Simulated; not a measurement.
**Al2O3: a relaxation**

Aim: relax the cell and atoms of Al2O3.

Method: DFT LDA, scalar-relativistic, plane waves, PAW.

## 1. The structure to begin with

It takes space group R-3 (No. 148, trigonal). The conventional cell has a = 4.798 Å, b = 4.798 Å, c = 13.388 Å, α = 90.00°, β = 90.00°, γ = 120.00°. Al (site symmetry -3) is surrounded by 6 O at 1.91 Å. Al (site symmetry -3) is surrounded by 6 O at 1.92 Å. Al (site symmetry 3) has 6 O at 1.83 to 2.00 Å as nearest neighbours. O (site symmetry 1) has 4 Al at 1.83 to 2.00 Å as nearest neighbours.

Structure file:

```
CELL_PARAMETERS angstrom
2.39880 1.38495 4.46271
-2.39880 1.38495 4.46271
0.00000 -2.76990 4.46271
ATOMIC_POSITIONS crystal
Al 0.00000 0.00000 0.00000
Al 0.50000 0.50000 0.50000
Al 0.69320 0.69320 0.69320
Al 0.30680 0.30680 0.30680
O 0.39604 0.10797 0.72036
O 0.89203 0.27964 0.60396
O 0.27964 0.60396 0.89203
O 0.72036 0.39604 0.10797
O 0.10797 0.72036 0.39604
O 0.60396 0.89203 0.27964
```

Source of the structure: the Materials Project (structure only).

(A quick probe on a coarse mesh, which set the mesh and smearing, is not shown.)

## 3. The relaxation

input.yaml reads:

```yaml
crystal:
  lattice:
    - [2.3988000139, 1.3849478338, 4.4627087]
    - [-2.3988000139, 1.3849478338, 4.4627087]
    - [0.0, -2.7698956675, 4.4627087]
  atoms:
    - { symbol: Al, position: [0.0, 0.0, 0.0] }
    - { symbol: Al, position: [0.5, 0.5, 0.5] }
    - { symbol: Al, position: [0.69319815, 0.69319815, 0.69319815] }
    - { symbol: Al, position: [0.30680185, 0.30680185, 0.30680185] }
    - { symbol: O, position: [0.39603771, 0.10797252, 0.72036147] }
    - { symbol: O, position: [0.89202748, 0.27963853, 0.60396229] }
    - { symbol: O, position: [0.27963853, 0.60396229, 0.89202748] }
    - { symbol: O, position: [0.72036147, 0.39603771, 0.10797252] }
    - { symbol: O, position: [0.10797252, 0.72036147, 0.39603771] }
    - { symbol: O, position: [0.60396229, 0.89202748, 0.27963853] }
basis:
  ecutwfc: 420
kpoints:
  mp_grid: { grid: [6, 6, 6] }
hamiltonian:
  xc: lda
scf:
  occupations: { method: gaussian, width: 0.02 }
output:
  forces: true
  stress: true
  eigenvalues: true
  write_density: true
  write_potential: true
  elf: true
  volumetric_format: npy
relax:
  adjacent_minimum: "off"
  f_tol: 0.005
  max_steps: 80
  cell: { stress_tol: 0.05 }
```

Started as:

```console
dft run input.yaml --threads 2 --pin off --max-ram 5120MiB --backend cpu --events-out ev --progress --plain --runs-dir out
```

What does the calculation give? Wanted: relaxed cell; volume; formation energy; gap on the mesh.

The runs gave:

| quantity | value |
| --- | --- |
| relaxed cell (conventional) | a = 4.771 Å, b = 4.771 Å, c = 13.293 Å, α = 90.00°, β = 90.00°, γ = 120.00° |
| space group (0.01 Å) | R-3 (No. 148) |
| volume | 8.74 Å³/atom |
| formation energy (elements from runs with the same settings, not shown) | -3.34 eV/atom |
| gap on the mesh | 6.18 eV |

In words: The cell shrank by 1.8 % in volume on relaxing.

The gaps are Kohn-Sham values of a semilocal functional, not quasiparticle or optical gaps. Such gaps usually fall short of the measured ones.

Wall times with 10 atoms in the input: LDA single point, 7.9 s; LDA cell relaxation, 58 s. They ran on 2 threads of Intel Xeon Platinum 8259CL (Skylake/Cascade Lake). This isn't a like-for-like benchmark. The hosts were shared, and the program was a development build.
